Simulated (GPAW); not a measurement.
# TaCo3 (Pm-3m) in GPAW: convergence with smearing width (eV)

Aim: find how far smearing width (eV) must go before the results for TaCo3 settle, at LDA. This setting moves, with any that are tied to it; all else stays.

Program: GPAW 26.7.0. These are calculated values, not measurements. Logs are shortened: lines on timing, memory, paths and dates and some standing lists are left out, and cuts for length are marked. The log counts tension as positive stress, the text compression.

**1. The crystal as given**

The structure is cubic, space group Pm-3m (No. 221). Conventional cell: a = 3.670 Å, b = 3.670 Å, c = 3.670 Å, α = 90.00°, β = 90.00°, γ = 90.00°. Around Ta (site symmetry m-3m) lie 12 Co at 2.60 Å. Co (site symmetry 4/mmm) is surrounded by 4 Ta at 2.60 Å and 8 Co at 2.60 Å.

**2. With smearing width (eV) 0.5**

File run.py:

```python
from ase import Atoms
from ase.dft.bandgap import bandgap
from ase.io import write
from ase.units import GPa
from gpaw import GPAW, PW

atoms = Atoms(['Ta', 'Co', 'Co', 'Co'],
              cell=[[3.67, 0.0, 0.0],
                    [0.0, 3.67, 0.0],
                    [0.0, 0.0, 3.67]],
              scaled_positions=[[0.0, 0.0, 0.0],
                                [0.5, 0.5, 0.0],
                                [0.5, 0.0, 0.5],
                                [0.0, 0.5, 0.5]],
              pbc=True)
atoms.set_initial_magnetic_moments([0.0, 2.0, 2.0, 2.0])

calc = GPAW(mode=PW(600),
            xc='LDA',
            kpts={'size': (6, 6, 6), 'gamma': True},
            occupations={'name': 'marzari-vanderbilt', 'width': 0.5},
            nbands=39,
            convergence={'density': 1e-05, 'energy': 1e-05},
            maxiter=100,
            txt='gpaw.txt')
atoms.calc = calc
energy = atoms.get_potential_energy()
forces = atoms.get_forces()
stress = atoms.get_stress()
calc.write('gs.gpw')
write('result.traj', atoms)
print(f'Energy: {energy:.6f} eV')
print('Forces (eV/A):')
print(forces.round(4))
print('Stress (GPa):', (stress / GPa).round(3))
print('Moments:', calc.get_magnetic_moments().round(3))
print('Fermi level:', round(calc.get_fermi_level(), 4), 'eV')
print(f'Gap: {bandgap(calc)[0]:.4f} eV, direct: {bandgap(calc, direct=True)[0]:.4f} eV')
```

Potentials or basis: the program's PAW data sets (release 1.2.1) made for this functional, pw.

Command:

```console
OMP_NUM_THREADS=1 python run.py
```

gpaw.txt:

```text
__  _  _
 | _ |_)|_||  |
 |__||  | ||/\| - 26.7.0

Input parameters:
  mode=PW(ecut=600.0),
  convergence={'density': 1e-05, 'energy': 1e-05},
  kpts=MonkhorstPack(size=(6, 6, 6), gamma=True),
  maxiter=100,
  nbands=39,
  occupations=Occupations(name='marzari-vanderbilt', width=0.5),
  xc=XC(name='LDA')

Diagonalizing LCAO Hamiltonian
Converting LCAO to pw mode
   .--------.
  /|        |
 * |        |
 |Co        |
 | |        |
 | .-Co-----.
 |/    Co  /
 Ta-------*

Atoms  # Å, Bohr magnetons
|   | symbol |        x |        y |        z |    initial magnetic moments |
|---|--------|----------|----------|----------|-----------------------------|
| 0 |     Ta | 0.000000 | 0.000000 | 0.000000 | ( 0.0000,  0.0000,  0.0000) |
| 1 |     Co | 1.835000 | 1.835000 | 0.000000 | ( 0.0000,  0.0000,  2.0000) |
| 2 |     Co | 1.835000 | 0.000000 | 1.835000 | ( 0.0000,  0.0000,  2.0000) |
| 3 |     Co | 0.000000 | 1.835000 | 1.835000 | ( 0.0000,  0.0000,  2.0000) |

Unit cell  # Å
| periodic |        x |        y |        z |  lengths |    angles |
|----------|----------|----------|----------|----------|-----------|
|      yes | 3.670000 | 0.000000 | 0.000000 | 3.670000 | 90.000000 |
|      yes | 0.000000 | 3.670000 | 0.000000 | 3.670000 | 90.000000 |
|      yes | 0.000000 | 0.000000 | 3.670000 | 3.670000 | 90.000000 |

Number of symmetries: 48
Symmetry operations  # r_c * U_cc + t_c -> r_c
|    | kind |            matrix            |
|----|------|------------------------------|
|  0 |  E   |  1, 0, 0,  0, 1, 0,  0, 0, 1 |
|  1 |  σ   |  1, 0, 0,  0, 1, 0,  0, 0,-1 |
|  2 |  σ   |  1, 0, 0,  0, 0, 1,  0, 1, 0 |
|  3 |  C4  |  1, 0, 0,  0, 0, 1,  0,-1, 0 |
|  4 |  C4  |  1, 0, 0,  0, 0,-1,  0, 1, 0 |
|  5 |  σ   |  1, 0, 0,  0, 0,-1,  0,-1, 0 |
|  6 |  σ   |  1, 0, 0,  0,-1, 0,  0, 0, 1 |
|  7 |  C2  |  1, 0, 0,  0,-1, 0,  0, 0,-1 |
|  8 |  σ   |  0, 1, 0,  1, 0, 0,  0, 0, 1 |
|  9 |  C2  |  0, 1, 0,  1, 0, 0,  0, 0,-1 |
| 10 |  C3  |  0, 1, 0,  0, 0, 1,  1, 0, 0 |
| 11 |  S6  |  0, 1, 0,  0, 0, 1, -1, 0, 0 |
| 12 |  S6  |  0, 1, 0,  0, 0,-1,  1, 0, 0 |
| 13 |  C3  |  0, 1, 0,  0, 0,-1, -1, 0, 0 |
| 14 |  C4  |  0, 1, 0, -1, 0, 0,  0, 0, 1 |
| 15 |  S4  |  0, 1, 0, -1, 0, 0,  0, 0,-1 |
| 16 |  C3  |  0, 0, 1,  1, 0, 0,  0, 1, 0 |
| 17 |  S6  |  0, 0, 1,  1, 0, 0,  0,-1, 0 |
| 18 |  σ   |  0, 0, 1,  0, 1, 0,  1, 0, 0 |
| 19 |  C4  |  0, 0, 1,  0, 1, 0, -1, 0, 0 |
| 20 |  C2  |  0, 0, 1,  0,-1, 0,  1, 0, 0 |
| 21 |  S4  |  0, 0, 1,  0,-1, 0, -1, 0, 0 |
| 22 |  S6  |  0, 0, 1, -1, 0, 0,  0, 1, 0 |
| 23 |  C3  |  0, 0, 1, -1, 0, 0,  0,-1, 0 |
| 24 |  S6  |  0, 0,-1,  1, 0, 0,  0, 1, 0 |
| 25 |  C3  |  0, 0,-1,  1, 0, 0,  0,-1, 0 |
| 26 |  C4  |  0, 0,-1,  0, 1, 0,  1, 0, 0 |
| 27 |  σ   |  0, 0,-1,  0, 1, 0, -1, 0, 0 |
| 28 |  S4  |  0, 0,-1,  0,-1, 0,  1, 0, 0 |
| 29 |  C2  |  0, 0,-1,  0,-1, 0, -1, 0, 0 |
| 30 |  C3  |  0, 0,-1, -1, 0, 0,  0, 1, 0 |
| 31 |  S6  |  0, 0,-1, -1, 0, 0,  0,-1, 0 |
| 32 |  C4  |  0,-1, 0,  1, 0, 0,  0, 0, 1 |
| 33 |  S4  |  0,-1, 0,  1, 0, 0,  0, 0,-1 |
| 34 |  S6  |  0,-1, 0,  0, 0, 1,  1, 0, 0 |
| 35 |  C3  |  0,-1, 0,  0, 0, 1, -1, 0, 0 |
| 36 |  C3  |  0,-1, 0,  0, 0,-1,  1, 0, 0 |
| 37 |  S6  |  0,-1, 0,  0, 0,-1, -1, 0, 0 |
| 38 |  σ   |  0,-1, 0, -1, 0, 0,  0, 0, 1 |
| 39 |  C2  |  0,-1, 0, -1, 0, 0,  0, 0,-1 |
| 40 |  σ   | -1, 0, 0,  0, 1, 0,  0, 0, 1 |
| 41 |  C2  | -1, 0, 0,  0, 1, 0,  0, 0,-1 |
| 42 |  C2  | -1, 0, 0,  0, 0, 1,  0, 1, 0 |
| 43 |  S4  | -1, 0, 0,  0, 0, 1,  0,-1, 0 |
| 44 |  S4  | -1, 0, 0,  0, 0,-1,  0, 1, 0 |
| 45 |  C2  | -1, 0, 0,  0, 0,-1,  0,-1, 0 |
| 46 |  C2  | -1, 0, 0,  0,-1, 0,  0, 0, 1 |
| 47 |  i   | -1, 0, 0,  0,-1, 0,  0, 0,-1 |

BZ-sampling:
  Number of BZ points: 216
  Number of IBZ points: 20

  Monkhorst-Pack size: [6, 6, 6]
  Monkhorst-Pack shift: [0.08333333333333333, 0.08333333333333333, 0.08333333333333333]

K-points  # in reciprocal-cell coordinates
|     |                                coordinates |     weight |
|-----|--------------------------------------------|------------|
|   0 | (  0.00000000,   0.00000000,   0.00000000) | 0.00462963 |
|   1 | (  0.16666667,   0.00000000,   0.00000000) | 0.02777778 |
|   2 | (  0.16666667,   0.16666667,   0.00000000) | 0.05555556 |
|   3 | (  0.16666667,   0.16666667,   0.16666667) | 0.03703704 |
|   4 | (  0.33333333,   0.00000000,   0.00000000) | 0.02777778 |
|   5 | (  0.33333333,   0.16666667,   0.00000000) | 0.11111111 |
|   6 | (  0.33333333,   0.16666667,   0.16666667) | 0.11111111 |
|   7 | (  0.33333333,   0.33333333,   0.00000000) | 0.05555556 |
|   8 | (  0.33333333,   0.33333333,   0.16666667) | 0.11111111 |
|   9 | (  0.33333333,   0.33333333,   0.33333333) | 0.03703704 |
| ... |                                            |            |
|  19 | (  0.50000000,   0.50000000,   0.50000000) | 0.00462963 |

Plane wave coefficients: 1671
Cutoff: 600.0 eV

Spin-components: 2 (collinear spins)
Bands:           39
Projectors:      24
Spin-degeneracy: 1
Datatype:        complex128

Parallelization:
  kpt:    1
  domain: 1
  band:   1

Density:
  Valence electrons: 40.0
  Components: 2
  Grid points: [21 21 21]
  Charge: 0.0  # |e|

Potential:
  Grid points: [21 21 21]

species:
  Ta:
    name:    Tantalum
    Z:       73.0
    valence: 13
    core:    60
    charge:  0.0  # [|e|]
    compensation charges:
      type: gauss
      rc: 0.42  # [Å]
      lmax: 2
    cutoffs:
      filter: 2.36  # [Å]
      core: 3.45  # [Å]
    projectors
    | kind |    occ | energy [eV] | rcut [Å] |
    |------|--------|-------------|----------|
    |   5s |  2.000 |     -72.979 |    1.365 |
    |   6s |  2.000 |      -5.599 |    1.365 |
    |   5p |  6.000 |     -39.590 |    1.349 |
    |   6p |  0.000 |      -1.483 |    1.349 |
    |   5d |  3.000 |      -3.794 |    1.307 |
    |    d |        |      23.417 |    1.307 |

    Using partial waves for Ta as LCAO basis

  Co:
    name:    Cobalt
    Z:       27.0
    valence: 9
    core:    18
    charge:  0.0  # [|e|]
    compensation charges:
      type: gauss
      rc: 0.32  # [Å]
      lmax: 2
    cutoffs:
      filter: 1.87  # [Å]
      core: 2.55  # [Å]
    projectors
    | kind |    occ | energy [eV] | rcut [Å] |
    |------|--------|-------------|----------|
    |   4s |  2.000 |      -5.672 |    1.005 |
    |   4p |  0.000 |      -1.387 |    1.058 |
    |   3d |  7.000 |      -8.461 |    1.005 |
    |    s |        |      21.539 |    1.005 |
    |    p |        |      25.825 |    1.058 |
    |    d |        |      18.750 |    1.005 |

    Using partial waves for Co as LCAO basis

Reference energy: -537437.119694  # eV

eigensolver:
  PPCG
  Converge bands: occupied
  niter=2

density mixing:
  MSR1-Mixer
  Pratt-step length: 0.05
  Maximum mixing coefficient: 0.75
  Old densities: 10
  SVD Regularization: 0.005
  Good broyden scale: 1.0
  Trust region scale: 1.0
  Backstep threshold: 4.0
  History deletion threshold: 6.0
  Fourier metric: weight=20.0, sigma=0.015

occupation numbers:
  Marzari-Vanderbilt:
    width: 0.5000  # eV

poisson solver:
  ecut: 4800.0  # eV

xc functional:
  name: None

convergence criteria:
- Maximum integral of absolute [dens]ity change: 1e-05 electrons / valence electron
- Maximum [total energy] change in last 3 cyles: 1e-05 eV / valence electron
- Maximum integral of absolute [eigenst]ate change: 4e-08 eV^2 / valence electron
maximum number of iterations: 100

SCF iterations
|iter     | |      energy | eigst |  dens |  magmom |
|---------|-|-------------|-------|-------|---------|
|iter:   1| |  -40.362602 | +0.49 |       |  +6.0087|
|iter:   2| |  -40.105505 | -1.65 | -0.79 |  +5.8049|
|iter:   3| |  -39.990976 | -1.64 | -0.85 |  +4.4369|
|iter:   4| |  -40.042458 | -2.32 | -1.01 |  +3.0461|
|iter:   5| |  -40.114173 | -2.51 | -1.40 |  +2.1263|
|iter:   6| |  -40.122361 | -3.11 | -1.71 |  +1.6529|
|iter:   7| |  -40.136673 | -3.38 | -1.89 |  +1.2795|
|iter:   8| |  -40.148766 | -3.19 | -2.08 |  +0.9855|
|iter:   9| |  -40.150735 | -3.85 | -2.46 |  +0.8655|
|iter:  10| |  -40.151421 | -4.44 | -3.01 |  +0.7551|
|iter:  11| |  -40.151979 | -4.22 | -3.15 |  +0.5904|
|iter:  12| |  -40.152178 | -4.61 | -3.30 |  +0.4740|
|iter:  13| |  -40.152280c| -4.50 | -3.60 |  +0.3445|
|iter:  14| |  -40.152295c| -5.45 | -3.86 |  +0.3046|
|iter:  15| |  -40.152309c| -5.08 | -4.13 |  +0.2384|
|iter:  16| |  -40.152314c| -5.15 | -4.41 |  +0.1799|
|iter:  17| |  -40.152316c| -5.61 | -4.66 |  +0.1463|
|iter:  18| |  -40.152316c| -6.87 | -5.15c|  +0.1424|
|iter:  19| |  -40.152316c| -6.74 | -5.16c|  +0.1341|
|iter:  20| |  -40.152317c| -6.64 | -5.29c|  +0.1235|
|iter:  21| |  -40.152317c| -6.91 | -5.39c|  +0.1157|
|iter:  22| |  -40.152317c| -8.04c| -5.40c|  +0.1161|

Converged in 22 steps
Energy contributions relative to reference atoms: (reference = -537437.119694)

Energy contributions:
  Kinetic:          15.350835
  Coulomb:         -14.621449
  Zero:             -0.381960
  External:          0.000000
  Xc:              -40.747050
  Entropy:           0.247307
  Spinorbit:         0.000000
  ----------------------------
  Free energy:     -40.152317
  Extrapolated:    -40.152317

dipole moment: (-23.243572, -23.243572, -23.243572)  # |e|*Ang

Total magnetic moment: (0.000000, 0.000000, 0.116089)

Local magnetic moments
|        x |        y |         z |
|----------|----------|-----------|
| 0.000000 | 0.000000 | -0.013239 |  # Ta   0
| 0.000000 | 0.000000 |  0.045041 |  # Co   1
| 0.000000 | 0.000000 |  0.045041 |  # Co   2
| 0.000000 | 0.000000 |  0.045041 |  # Co   3

Fermi level: 10.877
Eigenvalues  # (at kpt = [0.000, 0.000, 0.000])
| band index |      eig [eV] | occ [0-1] |      eig [eV] | occ [0-1] |
|------------|---------------|-----------|---------------|-----------|
|          0 |       -56.678 |     1.000 |       -56.684 |     1.000 |
|        ... |               |           |               |           |
|          8 |         7.209 |     1.000 |         7.231 |     1.000 |
|          9 |         7.209 |     1.000 |         7.231 |     1.000 |
|         10 |         7.209 |     1.000 |         7.231 |     1.000 |
|         11 |         9.468 |     1.003 |         9.502 |     1.004 |
|         12 |         9.468 |     1.003 |         9.502 |     1.004 |
|         13 |         9.468 |     1.003 |         9.502 |     1.004 |
[... 8 lines left out ...]
|         22 |        13.858 |     0.000 |        13.860 |     0.000 |
|         23 |        13.858 |     0.000 |        13.860 |     0.000 |
|        ... |               |           |               |           |
|         38 |        33.406 |     0.000 |        33.412 |     0.000 |

No gap
No difference between direct/indirect transitions

Forces  # eV/Ang
|       x |       y |       z |
|---------|---------|---------|
| 0.00000 | 0.00000 | 0.00000 |  # Ta   0
| 0.00000 | 0.00000 | 0.00000 |  # Co   1
| 0.00000 | 0.00000 | 0.00000 |  # Co   2
| 0.00000 | 0.00000 | 0.00000 |  # Co   3

Stress tensor  # eV/Ang^3
|        x |        y |        z |
|----------|----------|----------|
| 0.145549 | 0.000000 | 0.000000 |
| 0.000000 | 0.145549 | 0.000000 |
| 0.000000 | 0.000000 | 0.145549 |

# Writing to gs.gpw (mode='')
```

Wall time 96 s (1 thread of Arm Neoverse V2, shared host); peak memory 0.2 GiB.

Results:

```
Free energy            : -40.1523 eV
Pressure               : -23.3 GPa
Band gap on the k mesh : none (metal or under the smearing width)
Net moment             : 0.12 μB per cell
Site moments           : Ta -0.01; Co +0.04 μB
```

**3. With smearing width (eV) 0.3**

Changes to run.py since step 2:

```diff
@@ -20,3 +20,3 @@
             kpts={'size': (6, 6, 6), 'gamma': True},
-            occupations={'name': 'marzari-vanderbilt', 'width': 0.5},
+            occupations={'name': 'marzari-vanderbilt', 'width': 0.3},
             nbands=39,
```

Potentials or basis: the program's PAW data sets (release 1.2.1) made for this functional, pw.

Command:

```console
OMP_NUM_THREADS=1 python run.py
```

Run time: 74 s. Hardware: 1 thread of Arm Neoverse V2, shared host; peak memory 0.2 GiB.

What came out:

```yaml
Free_energy: -40.2250 eV
Pressure: -22.9 GPa
Band_gap_on_the_k_mesh: none (metal or under the smearing width)
Net_moment: 0.00 μB per cell
```

**4. With smearing width (eV) 0.2**

Changes to run.py since step 3:

```diff
@@ -20,3 +20,3 @@
             kpts={'size': (6, 6, 6), 'gamma': True},
-            occupations={'name': 'marzari-vanderbilt', 'width': 0.3},
+            occupations={'name': 'marzari-vanderbilt', 'width': 0.2},
             nbands=39,
```

Command:

```console
OMP_NUM_THREADS=1 python run.py
```

Wall time 72 s (1 thread of Arm Neoverse V2, shared host); peak memory 0.2 GiB.

Results (log left out):

```
Free energy            : -40.2460 eV
Pressure               : -22.8 GPa
Band gap on the k mesh : none (metal or under the smearing width)
Net moment             : 0.00 μB per cell
```

**5. With smearing width (eV) 0.15**

Changes to run.py since step 4:

```diff
@@ -20,3 +20,3 @@
             kpts={'size': (6, 6, 6), 'gamma': True},
-            occupations={'name': 'marzari-vanderbilt', 'width': 0.2},
+            occupations={'name': 'marzari-vanderbilt', 'width': 0.15},
             nbands=39,
```

Command:

```console
OMP_NUM_THREADS=1 python run.py
```

Wall time 84 s (1 thread of Arm Neoverse V2, shared host); peak memory 0.2 GiB.

The run converged. Its results:

* Free energy: -40.2495 eV
* Pressure: -22.7 GPa
* Band gap on the k mesh: none (metal or under the smearing width)
* Net moment: 0.00 μB per cell

**6. With smearing width (eV) 0.1**

Changes to run.py since step 5:

```diff
@@ -20,3 +20,3 @@
             kpts={'size': (6, 6, 6), 'gamma': True},
-            occupations={'name': 'marzari-vanderbilt', 'width': 0.15},
+            occupations={'name': 'marzari-vanderbilt', 'width': 0.1},
             nbands=39,
```

Potentials or basis: the program's PAW data sets (release 1.2.1) made for this functional, pw.

Command:

```console
OMP_NUM_THREADS=1 python run.py
```

It took 77 s on 1 thread of Arm Neoverse V2, shared host; peak memory 0.2 GiB.

It converged, with:

```
Free energy            : -40.2487 eV
Pressure               : -22.7 GPa
Band gap on the k mesh : none (metal or under the smearing width)
Net moment             : 0.19 μB per cell
Site moments           : Ta -0.02; Co +0.07 μB
```

**7. With smearing width (eV) 0.05**

Changes to run.py since step 6:

```diff
@@ -20,3 +20,3 @@
             kpts={'size': (6, 6, 6), 'gamma': True},
-            occupations={'name': 'marzari-vanderbilt', 'width': 0.1},
+            occupations={'name': 'marzari-vanderbilt', 'width': 0.05},
             nbands=39,
```

Command:

```console
OMP_NUM_THREADS=1 python run.py
```

It took 81 s on 1 thread of Arm Neoverse V2, shared host; peak memory 0.2 GiB.

The run converged. Its results:

- Free energy: -40.2491 eV
- Pressure: -22.7 GPa
- Band gap on the k mesh: none (metal or under the smearing width)
- Net moment: 0.22 μB per cell
- Site moments: Ta -0.03; Co +0.09 μB

**8. With smearing width (eV) 0.025**

Changes to run.py since step 7:

```diff
@@ -20,3 +20,3 @@
             kpts={'size': (6, 6, 6), 'gamma': True},
-            occupations={'name': 'marzari-vanderbilt', 'width': 0.05},
+            occupations={'name': 'marzari-vanderbilt', 'width': 0.025},
             nbands=39,
```

Command:

```console
OMP_NUM_THREADS=1 python run.py
```

It took 99 s on 1 thread of Arm Neoverse V2, shared host; peak memory 0.2 GiB.

It converged, with:

```yaml
Free_energy: -40.2497 eV
Pressure: -22.7 GPa
Band_gap_on_the_k_mesh: none (metal or under the smearing width)
Net_moment: -0.19 μB per cell
Site_moments: Ta +0.02; Co -0.08 μB
```

**9. With smearing width (eV) 0.01**

Changes to run.py since step 8:

```diff
@@ -20,3 +20,3 @@
             kpts={'size': (6, 6, 6), 'gamma': True},
-            occupations={'name': 'marzari-vanderbilt', 'width': 0.025},
+            occupations={'name': 'marzari-vanderbilt', 'width': 0.01},
             nbands=39,
```

Potentials or basis: the program's PAW data sets (release 1.2.1) made for this functional, pw.

Command:

```console
OMP_NUM_THREADS=1 python run.py
```

Run time: 1.7 min. Hardware: 1 thread of Arm Neoverse V2, shared host; peak memory 0.2 GiB.

The run converged. Its results:

```yaml
Free_energy: -40.2499 eV
Pressure: -22.7 GPa
Band_gap_on_the_k_mesh: none (metal or under the smearing width)
Net_moment: 0.19 μB per cell
Site_moments: Ta -0.03; Co +0.08 μB
```

**10. Summary**

| smearing width (eV) | energy less the tightest run, at zero smearing (meV/atom) | pressure (GPa) | largest site moment (μB) | SCF cycles | CPU time (s) | peak memory (GiB) |
| --- | --- | --- | --- | --- | --- | --- |
| 0.5 | 24.40 | -23.32 | 0.04 | 22 | 96 | 0.2 |
| 0.3 | 6.21 | -22.94 | 0.00 | 17 | 74 | 0.2 |
| 0.2 | 0.98 | -22.82 | 0.00 | 17 | 72 | 0.2 |
| 0.15 | 0.10 | -22.72 | 0.00 | 20 | 84 | 0.2 |
| 0.1 | 0.29 | -22.68 | 0.07 | 18 | 77 | 0.2 |
| 0.05 | 0.21 | -22.68 | 0.09 | 20 | 81 | 0.2 |
| 0.025 | 0.05 | -22.69 | 0.08 | 25 | 99 | 0.2 |
| 0.01 | 0.00 | -22.69 | 0.08 | 26 | 100 | 0.2 |

Against the tightest run, the energy stays within 1 meV/atom from 0.2 on; the pressure stays within 0.1 GPa from 0.15 on; the largest site moment stays within 0.02 μB from 0.1 on. Narrower smearing needs a denser k mesh, so at a fixed mesh the narrowest width isn't the most accurate. The tightest run that finished is the yardstick and may itself not be fully converged.

Caveats: this smearing can pin the Fermi level at a band edge; so large a pressure means that the cell lies far from this level's equilibrium, or that cutoff or potentials fall short.
